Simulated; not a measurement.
## MnNi3: the effect of functional

The system is MnNi3.

```
Ni Mn
1.0
     3.59300    0.00000    0.00000
     0.00000    3.59300    0.00000
     0.00000    0.00000    3.59300
Ni Mn
3 1
Direct
  0.50000 0.50000 0.00000
  0.50000 0.00000 0.50000
  0.00000 0.50000 0.50000
  0.00000 0.00000 0.00000
```

Alike in all runs:

| Quantity | Value |
| --- | --- |
| Program | unnamed code |
| Task | band structure |
| Potentials or basis | all-electron LAPW, scalar-relativistic |
| Basis error allowed | 0.002 eV/atom |
| k mesh | 7 × 7 × 7 |
| Occupations | fermi-dirac, width 0.05 eV |
| Spin | collinear spin, ferromagnetic start |
| Starting moments | [1.0, 1.0, 1.0, 4.0] μB |

Task: One run gave: pressure -6.3 GPa; moment 5.65 μB. Which functional did it use?
A. r2SCAN
B. LDA
C. PBEsol

Result: A.

```csv
functional,cutoff,pressure (GPa),moment (μB)
PBEsol,273 eV (chosen from the basis error),-13.0,4.82
LDA,274 eV (chosen from the basis error),-20.7,4.59
r2SCAN,273 eV (chosen from the basis error),-6.3,5.65
```

Wall times with 4 atoms in the input: LDA band structure, 13 s; PBEsol band structure, 14 s; r2SCAN band structure, 23 s. They ran on 4 threads of Arm Neoverse V2. This isn't a like-for-like benchmark. The hosts were shared with other jobs. The program was a development build.
